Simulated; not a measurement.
## IrO2: energy along a strain

IrO2, P4_2/mnm, a = 4.529 Å, c = 3.180 Å. The program: PBE, PAW, 420 eV, Γ-centred 10×10×16 mesh on 6 atoms, Gaussian smearing 0.15 eV; no spin polarisation. Cell vectors (Å): 4.529 0.000 0.000; 0.000 4.529 0.000; 0.000 0.000 3.180. The cell is strained by x per cent times the pattern (0 0 0 0 0 1) in the order xx yy zz yz xz xy (engineering shears), with fractional coordinates held. y is the free energy over the start, V0 = 10.870 Å³/atom. Symmetry makes y even in x.

| x (%) | y (meV/atom) |
| --- | --- |
| -4.00 | 11.51 |
| -2.00 | 2.87 |
| 0.00 | 0.00 |
| 1.00 | 0.72 |
| 3.00 | ? |
| 3.50 | 8.80 |

**Question.** Fit y = c2 x² + c4 x⁴ to the other rows, get the stiffness along the pattern, and predict the missing energy.

**Answer.** Least squares on the rows shown. y = 0.7164 x² + 0.0001819 x⁴. The clamped-ion stiffness p·C·p = 2 × 7.164 eV × 160.2 / 10.870 Å³ = 211 GPa, which is C66 in these axes. At x = 3.00 the fit asked for gives 6.46 meV/atom. The run gave 6.46 meV/atom, the same to the digits shown.

Spin–orbit coupling is left out, which can shift energies with elements as heavy as these.

Cost: 6 runs of about 1.8 core-minutes in all, on Intel Xeon Platinum 8488C (Sapphire Rapids) (shared hosts).